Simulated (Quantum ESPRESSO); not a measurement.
# CrB4 (Immm) in Quantum ESPRESSO: settings compared

The runs below take CrB4 through band structure, single point, equation of state, with PBEsol, LDA.

All numbers are computed with Quantum ESPRESSO 7.5; they aren't measurements. Logs are shortened: lines on timing, memory, paths and dates and some standing lists are left out, and cuts for length are marked.

### Step 1. The crystal as given

Symmetry: Immm, No. 71, orthorhombic system. Conventional cell: a = 2.872 Å, b = 4.748 Å, c = 5.486 Å, α = 90.00°, β = 90.00°, γ = 90.00°. Cr (site symmetry mmm) is surrounded by 12 B at 2.10 to 2.22 Å. Around B (site symmetry m) lie 4 B at 1.71 to 1.85 Å.

### Step 2. Band structure, PBEsol, collinear spin, ferromagnetic start

pw.in reads:

```
&CONTROL
  calculation = 'scf'
  prefix = 'pwscf'
  outdir = './tmp'
  pseudo_dir = './pseudo'
  tprnfor = .true.
  tstress = .true.
  disk_io = 'low'
/
&SYSTEM
  ibrav = 0
  celldm(1) = 8
  nat = 5
  ntyp = 2
  ecutwfc = 45
  ecutrho = 360
  nbnd = 23
  occupations = 'smearing'
  smearing = 'fd'
  degauss = 0.00367493
  nspin = 2
  starting_magnetization(1) = 0.2143
  starting_magnetization(2) = 0
/
&ELECTRONS
  conv_thr = 1d-09
  electron_maxstep = 120
  mixing_beta = 0.3
/
ATOMIC_SPECIES
Cr    51.9961 cr_pbesol_v1.5.uspp.F.UPF
B     10.8100 b_pbesol_v1.4.uspp.F.UPF
CELL_PARAMETERS alat
 -0.3391704070055   0.5607998490593   0.6478926018279
  0.3391704070055  -0.5607998490593   0.6478926018279
  0.3391704070055   0.5607998490593  -0.6478926018279
ATOMIC_POSITIONS crystal
Cr     0.0000000000    0.0000000000    0.0000000000
B      0.5374000000    0.3441000000    0.1933000000
B      0.4626000000    0.6559000000    0.8067000000
B      0.8492000000    0.6559000000    0.1933000000
B      0.1508000000    0.3441000000    0.8067000000
K_POINTS automatic
11 11 11 0 0 0
```

bands.in reads:

```
&CONTROL
  calculation = 'bands'
  prefix = 'pwscf'
  outdir = './tmp'
  pseudo_dir = './pseudo'
  disk_io = 'low'
  verbosity = 'high'
/
&SYSTEM
  ibrav = 0
  celldm(1) = 8
  nat = 5
  ntyp = 2
  ecutwfc = 45
  ecutrho = 360
  nbnd = 23
  occupations = 'smearing'
  smearing = 'fd'
  degauss = 0.00367493
  nspin = 2
  starting_magnetization(1) = 0.2143
  starting_magnetization(2) = 0
/
&ELECTRONS
  conv_thr = 1d-08
  electron_maxstep = 120
  mixing_beta = 0.3
  diago_full_acc = .true.
  startingwfc = 'random'
/
ATOMIC_SPECIES
Cr    51.9961 cr_pbesol_v1.5.uspp.F.UPF
B     10.8100 b_pbesol_v1.4.uspp.F.UPF
CELL_PARAMETERS alat
 -0.3391704070055   0.5607998490593   0.6478926018279
  0.3391704070055  -0.5607998490593   0.6478926018279
  0.3391704070055   0.5607998490593  -0.6478926018279
ATOMIC_POSITIONS crystal
Cr     0.0000000000    0.0000000000    0.0000000000
B      0.5374000000    0.3441000000    0.1933000000
B      0.4626000000    0.6559000000    0.8067000000
B      0.8492000000    0.6559000000    0.1933000000
B      0.1508000000    0.3441000000    0.8067000000
K_POINTS crystal
61
 0.0000000000  0.0000000000  0.0000000000 1
-0.0455017870  0.0455017870  0.0455017870 1
-0.0910035740  0.0910035740  0.0910035740 1
-0.1365053610  0.1365053610  0.1365053610 1
-0.1820071480  0.1820071480  0.1820071480 1
-0.2275089350  0.2275089350  0.2275089350 1
-0.2730107220  0.2730107220  0.2730107220 1
-0.3185125090  0.3185125090  0.3185125090 1
-0.2558176696  0.2558176696  0.3812073484 1
-0.1705451131  0.1705451131  0.4208048989 1
-0.0852725565  0.0852725565  0.4604024495 1
 0.0000000000  0.0000000000  0.5000000000 1
 0.0833333333  0.0833333333  0.4166666667 1
 0.1666666667  0.1666666667  0.3333333333 1
 0.2500000000  0.2500000000  0.2500000000 1
 0.1666666667  0.3333333333  0.1666666667 1
 0.0833333333  0.4166666667  0.0833333333 1
 0.0000000000  0.5000000000  0.0000000000 1
 0.1061708363  0.5604958303 -0.1061708363 1
 0.2123416727  0.6209916607 -0.2123416727 1
 0.3185125090  0.6814874910 -0.3185125090 1
 0.3638843817  0.6361156183 -0.3638843817 1
 0.4092562545  0.5907437455 -0.4092562545 1
 0.4546281272  0.5453718728 -0.4546281272 1
 0.5000000000  0.5000000000 -0.5000000000 1
 0.4285714286  0.4285714286 -0.4285714286 1
 0.3571428571  0.3571428571 -0.3571428571 1
 0.2857142857  0.2857142857 -0.2857142857 1
 0.2142857143  0.2142857143 -0.2142857143 1
 0.1428571429  0.1428571429 -0.1428571429 1
 0.0714285714  0.0714285714 -0.0714285714 1
 0.0000000000  0.0000000000  0.0000000000 1
 0.0624721658 -0.0624721658  0.0624721658 1
 0.1249443316 -0.1249443316  0.1249443316 1
 0.1874164974 -0.1874164974  0.1874164974 1
 0.2498886632 -0.2498886632  0.2498886632 1
 0.3123608290 -0.3123608290  0.3123608290 1
 0.3748329948 -0.3748329948  0.3748329948 1
 0.4373051606 -0.4373051606  0.4373051606 1
 0.4498441285 -0.3498441285  0.3498441285 1
 0.4623830964 -0.2623830964  0.2623830964 1
 0.4749220642 -0.1749220642  0.1749220642 1
 0.4874610321 -0.0874610321  0.0874610321 1
 0.5000000000  0.0000000000  0.0000000000 1
 0.4687500000  0.0312500000  0.0312500000 1
 0.4375000000  0.0625000000  0.0625000000 1
 0.4062500000  0.0937500000  0.0937500000 1
 0.3750000000  0.1250000000  0.1250000000 1
 0.3437500000  0.1562500000  0.1562500000 1
 0.3125000000  0.1875000000  0.1875000000 1
 0.2812500000  0.2187500000  0.2187500000 1
 0.2500000000  0.2500000000  0.2500000000 1
 0.2558176696 -0.2558176696  0.6187926516 1
 0.2860655848 -0.2860655848  0.5885447364 1
 0.3163134999 -0.3163134999  0.5582968213 1
 0.3465614151 -0.3465614151  0.5280489061 1
 0.3768093303 -0.3768093303  0.4978009909 1
 0.4070572454 -0.4070572454  0.4675530758 1
 0.4373051606 -0.4373051606  0.4373051606 1
 0.5626948394  0.4373051606 -0.4373051606 1
 0.5000000000  0.5000000000 -0.5000000000 1
```

Potentials or basis: GBRV 1.5 PBEsol.

The run is started by

```bash
> OMP_NUM_THREADS=1 mpirun -n 2 pw.x -nk 2 -in pw.in > pw.out
> OMP_NUM_THREADS=1 mpirun -n 2 pw.x -nk 2 -in bands.in > bands.out
```

pw.out:

```text
This program is part of the open-source Quantum ESPRESSO suite
     for quantum simulation of materials; please cite
         "P. Giannozzi et al., J. Phys.:Condens. Matter 21 395502 (2009);
         "P. Giannozzi et al., J. Phys.:Condens. Matter 29 465901 (2017);
         "P. Giannozzi et al., J. Chem. Phys. 152 154105 (2020);
     in publications or presentations arising from this work. More details at

     Message from routine setup:
     using ibrav=0 with symmetry is DISCOURAGED, use correct ibrav instead

     K-points division:     npool     =       2
     Subspace diagonalization in iterative solution of the eigenvalue problem:
     a serial algorithm will be used

     G-vector sticks info
     --------------------
     sticks:   dense  smooth     PW     G-vecs:    dense   smooth      PW
     Sum        1565     781    269                29149    10323    2057

     Using Slab Decomposition

     bravais-lattice index     =            0
     lattice parameter (alat)  =       8.0000  a.u.
     unit-cell volume          =     252.3823 (a.u.)^3
     number of atoms/cell      =            5
     number of atomic types    =            2
     number of electrons       =        26.00
     number of Kohn-Sham states=           23
     kinetic-energy cutoff     =      45.0000  Ry
     charge density cutoff     =     360.0000  Ry
     scf convergence threshold =      1.0E-09
     mixing beta               =       0.3000
     number of iterations used =            8  plain     mixing
     Exchange-correlation= SLA  PW   PSX  PSC
                           (   1   4  10   8   0   0   0)

     celldm(1)=   8.000000  celldm(2)=   0.000000  celldm(3)=   0.000000
     celldm(4)=   0.000000  celldm(5)=   0.000000  celldm(6)=   0.000000

     crystal axes: (cart. coord. in units of alat)
               a(1) = (  -0.339170   0.560800   0.647893 )
               a(2) = (   0.339170  -0.560800   0.647893 )
               a(3) = (   0.339170   0.560800  -0.647893 )

     reciprocal axes: (cart. coord. in units 2 pi/alat)
               b(1) = (  0.000000  0.891584  0.771733 )
               b(2) = (  1.474185 -0.000000  0.771733 )
               b(3) = (  1.474185  0.891584  0.000000 )

     PseudoPot. # 1 for Cr read from file:
     cr_pbesol_v1.5.uspp.F.UPF
     Pseudo is Ultrasoft + core correction, Zval = 14.0
     Generated by new atomic code, or converted to UPF format
     Using radial grid of  857 points,  6 beta functions with:
                l(1) =   0
                l(2) =   0
                l(3) =   1
                l(4) =   1
                l(5) =   2
                l(6) =   2
     Q(r) pseudized with  8 coefficients,  rinner =    0.950   0.950   0.950
                                                       0.950   0.950

     PseudoPot. # 2 for B  read from file:
     b_pbesol_v1.4.uspp.F.UPF
     Pseudo is Ultrasoft + core correction, Zval =  3.0
     Generated by new atomic code, or converted to UPF format
     Using radial grid of  781 points,  4 beta functions with:
                l(1) =   0
                l(2) =   0
                l(3) =   1
                l(4) =   1
     Q(r) pseudized with  8 coefficients,  rinner =    1.100   1.100   1.100

     atomic species   valence    mass     pseudopotential
     Cr               14.00    51.99610     Cr( 1.00)
     B                 3.00    10.81000     B ( 1.00)

     Starting magnetic structure
     atomic species   magnetization
     Cr              0.214
     B               0.000

      8 Sym. Ops., with inversion, found

   Cartesian axes

     site n.     atom                  positions (alat units)
         1        Cr     tau(   1) = (   0.0000000   0.0000000   0.0000000  )
         2        B      tau(   2) = (   0.0000000   0.2168052   0.4458797  )
         3        B      tau(   3) = (   0.3391704   0.3439946   0.2020129  )
         4        B      tau(   4) = (   0.0000000   0.2168052   0.8499055  )
         5        B      tau(   5) = (   0.3391704   0.3439946  -0.2020129  )

[... 59 lines left out ...]

     iteration #  5     ecut=    45.00 Ry     beta= 0.30
     Davidson diagonalization with overlap
     ethr =  6.76E-04,  avg # of iterations =  1.0

     negative rho (up, down):  3.380E-04 7.350E-04

     total energy              =    -200.94155347 Ry
     estimated scf accuracy    <       0.02889438 Ry

     total magnetization       =     0.11 Bohr mag/cell
     absolute magnetization    =     0.54 Bohr mag/cell

     iteration #  6     ecut=    45.00 Ry     beta= 0.30
     Davidson diagonalization with overlap
     ethr =  1.11E-04,  avg # of iterations =  1.5

     negative rho (up, down):  3.683E-04 6.045E-04

     total energy              =    -200.94202140 Ry
     estimated scf accuracy    <       0.01347555 Ry

     total magnetization       =     0.05 Bohr mag/cell
     absolute magnetization    =     0.34 Bohr mag/cell
[... 43 lines left out ...]
     total energy              =    -200.94408445 Ry
     estimated scf accuracy    <       0.00000070 Ry

     total magnetization       =     0.00 Bohr mag/cell
     absolute magnetization    =     0.01 Bohr mag/cell

     iteration # 11     ecut=    45.00 Ry     beta= 0.30
     Davidson diagonalization with overlap
     ethr =  2.70E-09,  avg # of iterations =  2.5

     negative rho (up, down):  4.381E-04 4.374E-04

     total energy              =    -200.94408495 Ry
     estimated scf accuracy    <       0.00000020 Ry

     total magnetization       =     0.00 Bohr mag/cell
     absolute magnetization    =     0.00 Bohr mag/cell

     iteration # 12     ecut=    45.00 Ry     beta= 0.30
     Davidson diagonalization with overlap
     ethr =  7.71E-10,  avg # of iterations =  2.0

     negative rho (up, down):  4.377E-04 4.377E-04

     total energy              =    -200.94408516 Ry
     estimated scf accuracy    <       0.00000003 Ry

     total magnetization       =    -0.00 Bohr mag/cell
     absolute magnetization    =     0.00 Bohr mag/cell

     iteration # 13     ecut=    45.00 Ry     beta= 0.30
     Davidson diagonalization with overlap
     ethr =  1.13E-10,  avg # of iterations =  2.0

     negative rho (up, down):  4.377E-04 4.377E-04

     total energy              =    -200.94408518 Ry
     estimated scf accuracy    <          3.7E-09 Ry

     total magnetization       =     0.00 Bohr mag/cell
     absolute magnetization    =     0.00 Bohr mag/cell

     iteration # 14     ecut=    45.00 Ry     beta= 0.30
     Davidson diagonalization with overlap
     ethr =  1.43E-11,  avg # of iterations =  2.0

     negative rho (up, down):  4.377E-04 4.377E-04

     Magnetic moment per site  (integrated on atomic sphere of radius R)
     atom   1 (R=0.205)  charge= 11.3754  magn= -0.0000
     atom   2 (R=0.167)  charge=  1.2710  magn=  0.0000
     atom   3 (R=0.167)  charge=  1.2710  magn=  0.0000
     atom   4 (R=0.167)  charge=  1.2710  magn=  0.0000
     atom   5 (R=0.167)  charge=  1.2710  magn=  0.0000

     End of self-consistent calculation

     Number of k-points >= 100: set verbosity='high' to print the bands.

     the Fermi energy is    13.5240 ev

!    total energy              =    -200.94408519 Ry
     estimated scf accuracy    <          3.3E-10 Ry
     smearing contrib. (-TS)   =      -0.00027888 Ry
     internal energy E=F+TS    =    -200.94380631 Ry

     The total energy is F=E-TS. E is the sum of the following terms:
     one-electron contribution =     -85.33376388 Ry
     hartree contribution      =      56.46535455 Ry
     xc contribution           =     -34.17370237 Ry
     ewald contribution        =    -137.90169462 Ry

     total magnetization       =    -0.00 Bohr mag/cell
     absolute magnetization    =     0.00 Bohr mag/cell

     convergence has been achieved in  14 iterations

     negative rho (up, down):  4.377E-04 4.377E-04

     Forces acting on atoms (cartesian axes, Ry/au):

     atom    1 type  1   force =     0.00000000    0.00000000    0.00000000
     atom    2 type  2   force =    -0.00000000    0.01051632   -0.01556882
     atom    3 type  2   force =    -0.00000000   -0.01051632    0.01556882
     atom    4 type  2   force =    -0.00000000    0.01051632    0.01556882
     atom    5 type  2   force =     0.00000000   -0.01051632   -0.01556882

     Total force =     0.037576     Total SCF correction =     0.000002

     Computing stress (Cartesian axis) and pressure

     negative rho (up, down):  4.377E-04 4.377E-04
          total   stress  (Ry/bohr**3)                   (kbar)     P=      -70.89
  -0.00072509  -0.00000000  -0.00000000         -106.66       -0.00       -0.00
  -0.00000000  -0.00043879  -0.00000000           -0.00      -64.55       -0.00
  -0.00000000  -0.00000000  -0.00028176           -0.00       -0.00      -41.45

=------------------------------------------------------------------------------=
   JOB DONE.
=------------------------------------------------------------------------------=
```

Wall time 2.2 min (2 MPI ranks of Arm Neoverse V2, shared host); peak memory 0.44 GiB.

Results:

```yaml
Free_energy: -2733.9836 eV
Pressure: -7.1 GPa
Largest_force: 0.483 eV/Å
Band_gap_on_the_k_mesh: none (metal or under the smearing width)
Net_moment: 0.00 μB per cell
Absolute_moment: 0.00 μB per cell
Valence_electrons_inside_the_program's_atomic_spheres: Cr 11.38; B 1.27
```

Forces on the atoms (eV/Å):
```
Cr   0.000  0.000  0.000
B    0.000  0.270 -0.400
B    0.000 -0.270  0.400
B    0.000  0.270  0.400
B    0.000 -0.270 -0.400
```

Stress tensor (GPa, compression positive):
```
-10.67   0.00   0.00
  0.00  -6.45   0.00
  0.00   0.00  -4.14
```

Levels at the corners of the path, in eV from the Fermi level:
Spin up:
| point | band 10 | band 11 | band 12 | band 13 | band 14 | band 15 | band 16 | band 17 |
| --- | --- | --- | --- | --- | --- | --- | --- | --- |
| Γ | -4.51 | -2.58 | -2.30 | -0.76 | 3.25 | 4.04 | 4.09 | 4.44 |
| X | -3.68 | -3.15 | -2.06 | -0.34 | 1.06 | 1.77 | 2.39 | 2.65 |
| L | -3.85 | -3.17 | -1.92 | -0.32 | 1.07 | 1.64 | 2.50 | 2.64 |
| T | -4.52 | -4.39 | -1.68 | -0.51 | 0.91 | 1.56 | 2.88 | 4.48 |
| W | -3.99 | -3.29 | -2.73 | -1.19 | 1.39 | 1.42 | 3.15 | 4.21 |
| R | -4.53 | -3.98 | -3.62 | -1.85 | 1.49 | 2.90 | 2.92 | 3.42 |
| X1 | -3.68 | -3.15 | -2.06 | -0.34 | 1.06 | 1.77 | 2.39 | 2.65 |
| Z | -2.25 | -1.67 | -0.71 | 0.04 | 0.08 | 0.69 | 3.00 | 3.00 |
| Γ | -4.51 | -2.58 | -2.30 | -0.76 | 3.25 | 4.04 | 4.09 | 4.44 |
| Y | -2.38 | -1.69 | -0.47 | -0.28 | -0.06 | 1.10 | 2.90 | 3.06 |
| S | -3.00 | -2.80 | -1.98 | -0.15 | 0.22 | 2.66 | 3.64 | 3.84 |
| W | -3.99 | -3.29 | -2.73 | -1.19 | 1.39 | 1.42 | 3.15 | 4.21 |
| L1 | -3.85 | -3.17 | -1.92 | -0.32 | 1.07 | 1.64 | 2.50 | 2.64 |
| Y | -2.38 | -1.69 | -0.47 | -0.28 | -0.06 | 1.10 | 2.90 | 3.06 |
| Y1 | -2.38 | -1.69 | -0.47 | -0.28 | -0.06 | 1.10 | 2.90 | 3.06 |
| Z | -2.25 | -1.67 | -0.71 | 0.04 | 0.08 | 0.69 | 3.00 | 3.00 |
Spin down:
```csv
point,band 9,band 10,band 11,band 12,band 13,band 14,band 15,band 16,band 17,band 18
Γ,-4.92,-4.51,-2.58,-2.30,-0.76,3.25,4.04,4.09,4.44,4.94
X,-6.06,-3.68,-3.15,-2.06,-0.34,1.06,1.77,2.39,2.65,7.25
L,-5.86,-3.85,-3.17,-1.92,-0.32,1.07,1.64,2.50,2.64,6.92
T,-5.91,-4.52,-4.39,-1.68,-0.51,0.91,1.56,2.88,4.48,4.82
W,-4.07,-3.99,-3.29,-2.73,-1.19,1.39,1.42,3.15,4.21,5.36
R,-5.03,-4.53,-3.98,-3.62,-1.85,1.49,2.90,2.92,3.42,6.62
X1,-6.06,-3.68,-3.15,-2.06,-0.34,1.06,1.77,2.39,2.65,7.25
Z,-2.27,-2.25,-1.67,-0.71,0.04,0.08,0.69,3.00,3.00,8.15
Γ,-4.92,-4.51,-2.58,-2.30,-0.76,3.25,4.04,4.09,4.44,4.94
Y,-2.38,-2.38,-1.69,-0.47,-0.28,-0.06,1.10,2.90,3.06,8.16
S,-3.37,-3.00,-2.80,-1.98,-0.15,0.22,2.66,3.64,3.84,6.73
W,-4.07,-3.99,-3.29,-2.73,-1.19,1.39,1.42,3.15,4.21,5.36
L1,-5.86,-3.85,-3.17,-1.92,-0.32,1.07,1.64,2.50,2.64,6.92
Y,-2.38,-2.38,-1.69,-0.47,-0.28,-0.06,1.10,2.90,3.06,8.16
Y1,-2.38,-2.38,-1.69,-0.47,-0.28,-0.06,1.10,2.90,3.06,8.16
Z,-2.27,-2.25,-1.67,-0.71,0.04,0.08,0.69,3.00,3.00,8.15
```

Caveat: the starting moments collapsed, and a magnetic state may lie lower.

### Step 3. Single point, LDA, collinear spin, ferromagnetic start, 7.03 Å³/atom

pw.in: that of step 2 with these lines changed.

```diff
@@ -7,3 +7,3 @@
   tstress = .true.
-  disk_io = 'low'
+  disk_io = 'nowf'
 /
@@ -11,3 +11,2 @@
   ibrav = 0
-  celldm(1) = 8
   nat = 5
@@ -30,8 +29,8 @@
 ATOMIC_SPECIES
-Cr    51.9961 cr_pbesol_v1.5.uspp.F.UPF
-B     10.8100 b_pbesol_v1.4.uspp.F.UPF
-CELL_PARAMETERS alat
- -0.3391704070055   0.5607998490593   0.6478926018279
-  0.3391704070055  -0.5607998490593   0.6478926018279
-  0.3391704070055   0.5607998490593  -0.6478926018279
+Cr    51.9961 cr_lda_v1.5.uspp.F.UPF
+B     10.8100 b_lda_v1.4.uspp.F.UPF
+CELL_PARAMETERS angstrom
+  -1.4065387142    2.3256353807    2.6868087790
+   1.4065387142   -2.3256353807    2.6868087790
+   1.4065387142    2.3256353807   -2.6868087790
 ATOMIC_POSITIONS crystal
@@ -43,2 +42,2 @@
 K_POINTS automatic
-11 11 11 0 0 0
+9 9 9 0 0 0
```

Potentials or basis: GBRV 1.5 LDA.

The run is started by

```bash
> OMP_NUM_THREADS=1 mpirun -n 2 pw.x -nk 2 -in pw.in > pw.out
```

It took 56 s on 2 MPI ranks of Arm Neoverse V2, shared host; peak memory 0.32 GiB.

Results (log left out):

```yaml
Free_energy: -2736.7501 eV
Pressure: 5.6 GPa
Largest_force: 0.487 eV/Å
Band_gap_on_the_k_mesh: none (metal or under the smearing width)
Net_moment: 0.00 μB per cell
Absolute_moment: 0.00 μB per cell
Valence_electrons_inside_the_program's_atomic_spheres: Cr 11.31; B 1.26
```

Caveat: the starting moments collapsed, and a magnetic state may lie lower.

### Step 4. Single point, LDA, collinear spin, ferromagnetic start, 7.18 Å³/atom

pw.in: that of step 3 with these lines changed.

```diff
@@ -32,5 +32,5 @@
 CELL_PARAMETERS angstrom
-  -1.4065387142    2.3256353807    2.6868087790
-   1.4065387142   -2.3256353807    2.6868087790
-   1.4065387142    2.3256353807   -2.6868087790
+  -1.4164442428    2.3420136343    2.7057305910
+   1.4164442428   -2.3420136343    2.7057305910
+   1.4164442428    2.3420136343   -2.7057305910
 ATOMIC_POSITIONS crystal
```

The run is started by

```bash
> OMP_NUM_THREADS=1 mpirun -n 2 pw.x -nk 2 -in pw.in > pw.out
```

Run time: 59 s. Hardware: 2 MPI ranks of Arm Neoverse V2, shared host; peak memory 0.32 GiB.

The run converged. Its results:

* Free energy: -2736.7607 eV
* Pressure: -1.1 GPa
* Largest force: 0.484 eV/Å
* Band gap on the k mesh: none (metal or under the smearing width)
* Net moment: 0.00 μB per cell
* Absolute moment: 0.00 μB per cell
* Valence electrons inside the program's atomic spheres: Cr 11.34; B 1.27

Caveat: the starting moments collapsed, and a magnetic state may lie lower.

[end of part 1 of 2]
